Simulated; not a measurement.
BaSi2, DFT, LDA, all-electron LAPW, scalar-relativistic, run on 1 thread of Intel(R) Xeon(R) 6975P-C (Granite Rapids) on a shared host.

The cell comes from COD entry 1527353, which wasn't checked; take it as a given geometry. The listed cell was then made from it by scaling, straining or moving an atom.

Command: `dft run input.yaml --threads 1 --pin off --max-ram 4096MiB --backend cpu --events-out ev --progress --plain --runs-dir out`

```yaml
crystal:
  lattice:
    - [4.0604431922, 0.0, 0.0]
    - [-2.0302215961, 3.516446955, 0.0]
    - [0.0, 0.0, 5.3477077713]
  atoms:
    - { symbol: Ba, position: [0.0, 0.0, 0.0] }
    - { symbol: Si, position: [0.3333333333, 0.6666666667, 0.432] }
    - { symbol: Si, position: [0.6666666667, 0.3333333333, 0.568] }
kpoints:
  mp_grid: { grid: [12, 12, 8] }
  band_path:
    path:
      - [0.0, 0.0, 0.0]
      - [0.5, 0.0, 0.0]
      - [0.3333333333, 0.3333333333, 0.0]
      - [0.0, 0.0, 0.0]
      - [0.0, 0.0, 0.5]
      - [0.5, 0.0, 0.5]
      - [0.3333333333, 0.3333333333, 0.5]
      - [0.0, 0.0, 0.5]
      - [0.5, 0.0, 0.5]
    npoints: 5
scf:
  occupations: { method: fermi_dirac, width: 0.08 }
hamiltonian:
  xc: lda
  pseudopotentials: { kind: all_electron, lapw: { basis_error: 0.001 } }
output:
  forces: true
  stress: true
  eigenvalues: true
```

**Question.** How large is the problem that the program sets up?

**Answer.** 131 irreducible k-points, 451 plane waves at Γ, 32 bands.

**Question.** Estimate the wall time and the peak memory.

**Answer.** 23 s of wall time for 9 SCF iterations, with a peak of 0.57 GiB. Times on shared machines scatter by tens of per cent.
